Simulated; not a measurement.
KNi2S2

Method: PBE, scalar-relativistic; collinear spin; PAW, 420 eV, Γ-centred 10×10×10 mesh, 0.05 eV Gaussian smearing. The datasets are the program's generated set soft_2.

```
K Ni S
1.0
    -1.91226    1.91226    6.30814
     1.91226   -1.91226    6.30814
     1.91226    1.91226   -6.30814
K Ni S
1 2 2
Direct
  0.00000 0.00000 0.00000
  0.75000 0.25000 0.50000
  0.25000 0.75000 0.50000
  0.34571 0.34571 0.00000
  0.65429 0.65429 0.00000
```

The chain of runs began from a cell as deposited in COD, expanded in volume.

Magnetic state: ferromagnetic, site spin moments Ni 0.40; S 0.08 μB.

The cell is relaxed to zero pressure at this level.

The cell has space group I4/mmm (read at 0.01 Å). In it the stress is -0.01, -0.01, 0.00, 0.00, 0.00, 0.00 GPa and the largest force component 0.003 eV/Å. Each change below starts from this cell, without further relaxation. Stress is in GPa, positive in compression, in the order xx, yy, zz, yz, xz, xy; energies are counted from the cell above and are free energies with the smearing's entropy, which match forces and stress in a metal.

**Question.** What happens when atom 2 (Ni) is moved by 0.20 Å along x?

**Answer.** The energy changes by 117.1 meV per cell, and the force on it along the shift is -1.266 eV/Å (−F/u = 6.33 eV/Å²). Stress: 1.93, 0.21, 0.62, 0.00, -2.08, 0.00. Spin moments: Ni 0.32, 0.37; S 0.07, 0.06 μB.
```
atom  Fx (eV/Å)     Fy      Fz
  K1      0.004  0.000   0.004
 Ni2     -1.266  0.000   0.479
 Ni3      0.073  0.000  -0.023
  S4      0.073  0.000  -0.071
  S5      1.116  0.000  -0.389
```
In a harmonic crystal the energy would rise by −½F·u = ½ × 6.33 × 0.20² eV = 126.6 meV, close to the run's value; the rest is anharmonic or numerical.

**Question.** One atom was moved along a Cartesian axis, and these forces appeared. Which atom, and about how far?
| atom | Fx (eV/Å) | Fy | Fz |
| --- | --- | --- | --- |
| K1 | 0.000 | 0.000 | 0.007 |
| Ni2 | 0.000 | 0.000 | 0.051 |
| Ni3 | 0.000 | 0.000 | 0.051 |
| S4 | 0.000 | 0.000 | -0.150 |
| S5 | 0.000 | 0.000 | 0.041 |

**Answer.** Atom 4 (S) is moved by 0.02 Å along z; the energy changes by 1.5 meV per cell.

**Question.** What stress follows from an engineering strain of 1 % in xz, atoms carried along?

**Answer.** 0.01, -0.01, 0.00, 0.00, -0.42, 0.00 GPa; the energy changes by 1.2 meV per cell.
```
atom  Fx (eV/Å)     Fy      Fz
  K1      0.000  0.000   0.000
 Ni2     -0.055  0.000   0.001
 Ni3      0.055  0.000  -0.001
  S4     -0.068  0.000  -0.002
  S5      0.068  0.000   0.002
```
The change of the stress over the strain gives a clamped-atom stiffness of about 42 GPa for this component.
In a harmonic crystal the energy would rise by V(½Cε² − σ₀ε), with σ₀ the stress of the unstrained cell, = 1.2 meV, which matches.

**Question.** What stress follows from an engineering strain of 1 % in xy, atoms carried along?

**Answer.** 0.00, 0.00, 0.00, 0.00, 0.00, -0.24 GPa; the energy changes by 0.7 meV per cell.
The change of the stress over the strain gives a clamped-atom stiffness of about 24 GPa for this component.

The run wasn't fully tested for a lower electronic state. Site moments are of spin, integrated over atomic spheres.

The response is governed by the Ni–S bonds. When Ni moves along x, nearly all the reaction falls on S5, whose bonds to it lie in the xz plane. S4, bonded in the perpendicular plane, and the other Ni feel little, so net Ni–Ni coupling in this motion is weak. The same geometry explains the shear stiffnesses: xz shear stretches and compresses Ni–S bonds, whereas xy shear leaves their lengths unchanged to first order. The xy value of 24 GPa is also the relaxed one, since symmetry allows no internal forces there. The 42 GPa for xz will fall once the atoms relax, so the gap between the two is an upper bound.

The ferromagnetism disagrees with experiment, which finds KNi2S2 to be a paramagnetic metal without magnetic order. Semilocal functionals tend to overstate weak itinerant magnetism because they miss spin fluctuations, probably the cause here. The drop in the Ni moments on displacement fits such itinerant character, but doesn't establish how strongly magnetism affects the lattice stiffness.

Cost: 5 timed runs behind this (inputs of 5 atoms) took 19 to 81 s of wall time each (median 44 s), on 4 threads of Arm Neoverse V2. Launch command: `dft run input.yaml --threads 4 --pin off --max-ram 7168MiB --backend cpu --events-out ev --progress --plain --runs-dir out`. The hosts were shared, so the times are rough. The program was a development build.
